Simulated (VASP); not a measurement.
# TaS2 under changes of volume

One of the cells (20.758 Å³/atom); the others are scaled copies at fixed shape and fractional positions:

```
Ta S
1.0
     1.67987    0.96987    6.37032
    -1.67987    0.96987    6.37032
     0.00000   -1.93974    6.37032
Ta S
1 2
Cartesian
  0.0000 0.0000 3.1867
  0.0000 0.0000 7.9969
  0.0000 0.0000 11.1189
```

Measurements of this composition are mostly on another form, of space group No. 194.

```yaml
Program: VASP 6.6.1
Functional: PBE
Potentials_or_basis: VASP PAW PBE potentials, release 64 (Ta_pv, S)
Cutoff: 520 eV
k_mesh: 9 × 9 × 9
Occupations: fermi-dirac, width 0.05 eV
Spin: no spin polarisation
```

```csv
volume (Å³/atom),energy over the lowest point (meV/atom),pressure (GPa),largest force (eV/Å)
19.130,?,?,?
19.537,21.60,7.1,0.854
19.944,7.38,4.1,0.509
20.758,0.00,-1.1,0.111
21.165,5.47,-3.3,0.386
21.572,16.26,-5.2,0.640
```

Question: What does the run at 19.130 Å³/atom give?

Answer: Energy over the lowest point 43.85 meV/atom; pressure 10.4 GPa; largest force 1.228 eV/Å.

Worked out: A Birch-Murnaghan fit of order 3 (a polynomial in V^(-2/3)) to the other rows has its minimum at 20.58 Å³/atom with B0 = V·E''(V) = 123 GPa and B' = 4.2 at fixed shape and positions, which overstates the stiffness. It gives 43.88 meV/atom at 19.130 Å³/atom, against the run's 43.85, and -dE/dV = 10.5 GPa, against 10.4.

Energies are extrapolated to zero smearing.

Caveats: forces of over 1 eV/Å show positions far from the minimum, so gaps and moduli don't describe the material at rest (some runs).

Cost: 6 timed runs behind this (PBE equation of state; inputs of 3 atoms) took 3 to 3.6 min of wall time each (median 3.2 min), on one MPI rank of AMD EPYC 9R45 (Zen 5). Launch command: `mpirun -np 1 vasp_std > vasp.out`. The hosts were shared with other jobs, which can slow a run.
